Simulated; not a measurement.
# Ca2NCl: energy along a strain

Ca2NCl, R-3m, a = 3.658 Å, c = 19.726 Å (as given, not relaxed at this level: 0.8 GPa, forces to 0.05 eV/Å). The structure is a Materials Project entry; whether it is the stable form wasn't checked. The program: PBE, PAW, 420 eV, Γ-centred 9×9×9 mesh on 4 atoms, Gaussian smearing 0.05 eV; no spin polarisation. Cell vectors (Å): 1.829 1.056 6.575; -1.829 1.056 6.575; 0.000 -2.112 6.575. The cell is strained by x per cent times the pattern (1 1 0 0 0 0) in the order xx yy zz yz xz xy (engineering shears), with fractional coordinates held. y is the free energy over the start, V0 = 19.048 Å³/atom.

```tsv
x (%)	y (meV/atom)
-2.00	?
-1.50	6.89
-1.00	3.52
-0.50	1.24
0.00	0.00
0.50	-0.24
1.00	0.51
1.50	2.19
1.75	3.38
2.00	4.78
```

Problem. Fit y = c1 x + c2 x² + c3 x³ to the other rows, get the stiffness along the pattern, and predict the missing energy.

Solution. Least squares on the rows shown. y = −1.462 x + 2.018 x² − 0.04561 x³. The clamped-ion stiffness p·C·p = 2 × 20.18 eV × 160.2 / 19.048 Å³ = 339 GPa (second derivative at the start, which stands under stress). At x = -2.00 the fit asked for gives 11.36 meV/atom. The run gave 11.37 meV/atom, so the fit is 0.01 meV/atom too low, a small miss on the scale of the series.

Run times: 10 of the runs behind this (PBE single point; inputs of 4 atoms) needed 4.7 to 5.8 s of wall time each (median 5.3 s), on one thread (processor not recorded). The program was a development build.
